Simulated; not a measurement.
SrCu$_{4}$As$_{2}$: projected DOS by orbital

```yaml
crystal:
  lattice:
    - [2.10150, 1.21330, 7.81733]
    - [-2.10150, 1.21330, 7.81733]
    - [0.00000, -2.42660, 7.81733]
  atoms:
    - { symbol: Sr, position: [0.00000, 0.00000, 0.00000] }
    - { symbol: Cu, position: [0.14340, 0.14340, 0.14340] }
    - { symbol: Cu, position: [0.85660, 0.85660, 0.85660] }
    - { symbol: Cu, position: [0.43850, 0.43850, 0.43850] }
    - { symbol: Cu, position: [0.56150, 0.56150, 0.56150] }
    - { symbol: As, position: [0.24740, 0.24740, 0.24740] }
    - { symbol: As, position: [0.75260, 0.75260, 0.75260] }
```

Atom numbers follow the list: Sr1, Cu2, Cu3, Cu4, Cu5, As6, As7.

The cell is COD entry 1521016, as deposited and not checked against the literature; nothing was relaxed.

Method: DFT, PBE, all-electron LAPW, scalar-relativistic.

Numerical set-up: a Γ-centred 9×9×9 k mesh, Fermi–Dirac smearing of 0.05 eV, basis error target 1 meV/atom, no spin polarisation.

States per eV for one atom of each kind, in 0.4 eV bins named by their centres, from the Fermi level, projected on a minimal set of Löwdin-orthogonalised atomic shells; orbitals are real harmonics on the Cartesian axes, equal curves share a column, and empty bins are left out, as is all above 5.1 eV, near the top of the computed bands.

Cu2 3d:

```
# E all dz2 dxz=dyz dx2-y2=dxy
-11.9 0.01 0.01 0.00 0.00
-11.5 0.06 0.03 0.01 0.01
-11.1 0.02 0.01 0.00 0.00
-6.7 0.01 0.00 0.00 0.00
-6.3 0.19 0.02 0.06 0.03
-5.9 0.19 0.02 0.05 0.03
-5.5 0.08 0.01 0.02 0.02
-5.1 0.33 0.03 0.07 0.08
-4.7 0.90 0.11 0.21 0.18
-4.3 1.13 0.46 0.16 0.17
-3.9 1.70 0.45 0.16 0.47
-3.5 4.89 0.83 1.19 0.84
-3.1 1.78 0.43 0.29 0.38
-2.7 5.69 1.71 1.05 0.94
-2.3 4.38 0.21 0.99 1.10
-1.9 1.36 0.10 0.30 0.33
-1.5 0.86 0.21 0.14 0.18
-1.1 0.48 0.14 0.09 0.08
-0.7 0.33 0.04 0.10 0.05
-0.3 0.11 0.01 0.02 0.02
0.1 0.05 0.01 0.01 0.01
0.5 0.03 0.01 0.01 0.00
0.9 0.03 0.01 0.00 0.00
1.3 0.05 0.03 0.00 0.01
1.7 0.08 0.04 0.01 0.02
2.1 0.04 0.02 0.01 0.01
2.5 0.02 0.01 0.00 0.00
2.9 0.02 0.01 0.00 0.00
3.3 0.02 0.01 0.00 0.00
3.7 0.02 0.00 0.01 0.00
4.1 0.02 0.00 0.00 0.00
4.5 0.02 0.00 0.00 0.00
4.9 0.01 0.00 0.00 0.00
```

Cu4 3d:

```
# E all dz2 dxz=dyz dx2-y2=dxy
-11.9 0.01 0.01 0.00 0.00
-11.5 0.07 0.02 0.00 0.02
-11.1 0.03 0.00 0.00 0.01
-6.3 0.15 0.02 0.02 0.05
-5.9 0.17 0.04 0.01 0.05
-5.5 0.10 0.01 0.00 0.04
-5.1 0.37 0.03 0.09 0.08
-4.7 0.92 0.06 0.14 0.29
-4.3 1.30 0.08 0.20 0.41
-3.9 1.99 0.35 0.43 0.39
-3.5 5.33 1.16 0.88 1.20
-3.1 3.23 0.47 0.96 0.42
-2.7 6.52 2.24 1.25 0.89
-2.3 2.01 0.17 0.49 0.43
-1.9 0.73 0.04 0.16 0.19
-1.5 0.77 0.13 0.17 0.14
-1.1 0.35 0.06 0.06 0.09
-0.7 0.26 0.01 0.03 0.09
-0.3 0.13 0.00 0.01 0.05
0.1 0.05 0.00 0.01 0.02
0.5 0.02 0.00 0.00 0.00
0.9 0.03 0.01 0.00 0.01
1.3 0.05 0.02 0.00 0.01
1.7 0.07 0.02 0.01 0.02
2.1 0.05 0.01 0.01 0.01
2.5 0.03 0.01 0.00 0.01
2.9 0.03 0.00 0.01 0.01
3.3 0.03 0.01 0.00 0.01
3.7 0.03 0.00 0.01 0.01
4.1 0.02 0.00 0.00 0.00
4.5 0.02 0.00 0.00 0.00
4.9 0.01 0.00 0.00 0.00
```

As6 4p:

```
# E all pz px=py
-12.3 0.01 0.01 0.00
-11.9 0.01 0.01 0.00
-11.5 0.02 0.02 0.00
-6.7 0.06 0.00 0.03
-6.3 0.92 0.16 0.38
-5.9 0.72 0.18 0.27
-5.5 0.24 0.02 0.11
-5.1 0.76 0.30 0.23
-4.7 1.12 0.38 0.37
-4.3 1.43 0.49 0.47
-3.9 0.56 0.22 0.17
-3.5 0.54 0.26 0.14
-3.1 0.42 0.10 0.16
-2.7 0.34 0.11 0.12
-2.3 0.36 0.12 0.12
-1.9 0.57 0.21 0.18
-1.5 0.98 0.58 0.20
-1.1 0.75 0.35 0.20
-0.7 0.67 0.10 0.29
-0.3 0.36 0.03 0.16
0.1 0.17 0.03 0.07
0.5 0.10 0.04 0.03
0.9 0.14 0.07 0.04
1.3 0.20 0.11 0.05
1.7 0.30 0.13 0.09
2.1 0.24 0.08 0.08
2.5 0.15 0.04 0.06
2.9 0.20 0.07 0.06
3.3 0.20 0.05 0.07
3.7 0.21 0.05 0.08
4.1 0.16 0.04 0.06
4.5 0.17 0.05 0.06
4.9 0.21 0.05 0.08
```

Sr1 5s:

```
# E all
-12.3 0.06
-11.9 0.09
-11.5 0.13
-11.1 0.01
-6.7 0.01
-6.3 0.05
-5.9 0.07
-5.5 0.02
-5.1 0.10
-4.7 0.08
-4.3 0.08
-3.9 0.03
-3.5 0.06
-3.1 0.04
-2.7 0.06
-2.3 0.03
-1.9 0.03
-1.5 0.06
-1.1 0.03
-0.7 0.02
-0.3 0.02
0.1 0.05
0.5 0.03
0.9 0.06
1.3 0.11
1.7 0.13
2.1 0.19
2.5 0.10
2.9 0.17
3.3 0.23
3.7 0.19
4.1 0.20
4.5 0.20
4.9 0.17
```

Cu2 4s:

```
# E all
-12.3 0.08
-11.9 0.13
-11.5 0.16
-11.1 0.01
-6.7 0.02
-6.3 0.34
-5.9 0.30
-5.5 0.06
-5.1 0.17
-4.7 0.12
-4.3 0.03
-3.9 0.03
-3.5 0.06
-3.1 0.03
-2.7 0.03
-2.3 0.06
-1.9 0.06
-1.5 0.07
-1.1 0.02
-0.7 0.02
-0.3 0.02
0.1 0.06
0.5 0.06
0.9 0.09
1.3 0.19
1.7 0.34
2.1 0.30
2.5 0.20
2.9 0.22
3.3 0.19
3.7 0.24
4.1 0.13
4.5 0.12
4.9 0.16
```

Cu4 4s:

```
# E all
-12.3 0.07
-11.9 0.11
-11.5 0.20
-11.1 0.03
-6.7 0.03
-6.3 0.42
-5.9 0.17
-5.5 0.05
-5.1 0.12
-4.7 0.10
-4.3 0.04
-3.9 0.07
-3.5 0.05
-3.1 0.03
-2.7 0.10
-2.3 0.07
-1.9 0.08
-1.5 0.11
-1.1 0.05
-0.7 0.03
-0.3 0.01
0.1 0.02
0.5 0.02
0.9 0.06
1.3 0.16
1.7 0.29
2.1 0.23
2.5 0.11
2.9 0.12
3.3 0.16
3.7 0.19
4.1 0.16
4.5 0.14
4.9 0.18
```

As6 4s:

```
# E all
-12.7 0.01
-12.3 0.23
-11.9 0.57
-11.5 2.17
-11.1 0.71
-6.3 0.15
-5.9 0.09
-5.5 0.01
-5.1 0.02
-4.7 0.03
-4.3 0.03
-3.9 0.02
-3.5 0.05
-3.1 0.02
-2.7 0.03
-2.3 0.04
-1.9 0.04
-1.5 0.05
-1.1 0.03
-0.7 0.03
-0.3 0.01
0.1 0.01
0.5 0.01
0.9 0.04
1.3 0.11
1.7 0.12
2.1 0.08
2.5 0.03
2.9 0.04
3.3 0.04
3.7 0.02
4.1 0.02
4.5 0.01
4.9 0.01
```

Cost: the run behind this (7 atoms in its input) needed 4.4 min of wall time on 4 threads (processor not recorded). The program was a development build.
